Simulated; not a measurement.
Crystal: Te2Au.

```
Au Te
1.0
     3.59735   -2.20730    0.00000
     3.59735    2.20730    0.00000
    -0.00336    0.00000    5.07030
Au Te
1 2
Direct
  0.00000 0.00000 0.00000
  0.31065 0.31065 0.71167
  0.68935 0.68935 0.28833
```

Base run:

```yaml
Program: an electronic-structure code
Functional: LDA
Potentials_or_basis: built-in PAW
Cutoff: "420 eV (not typed: the program's choice for these potentials)"
k_mesh: 7 × 7 × 5
Occupations: fermi-dirac, width 0.05 eV
Spin: no spin polarisation
```

Its results: band gap on the k mesh none (metal or under the smearing width); pressure -4.1 GPa; largest force 0.068 eV/Å.

**Question.** The run is repeated on the same cell with these changes: functional from LDA to PBE. What comes out?

**Answer.** Band gap on the k mesh none (metal or under the smearing width); pressure 1.4 GPa; largest force 0.267 eV/Å.

PBE binds less tightly than LDA, so the same cell stands under more pressure.

Caveats: spin-orbit coupling is left out, which moves the levels of the heavy elements; the PAW data sets come from PBE, with cores solved anew for the run's functional, which leaves a small shift of forces and pressure (some runs).

Wall times with 3 atoms in the input: PBE band structure, 3.9 s; LDA band structure, 4 s. They ran on 2 threads of AMD EPYC 9R45 (Zen 5). The times give a sense of scale, and aren't a controlled comparison. The hosts were shared with other jobs. The program was a development build.
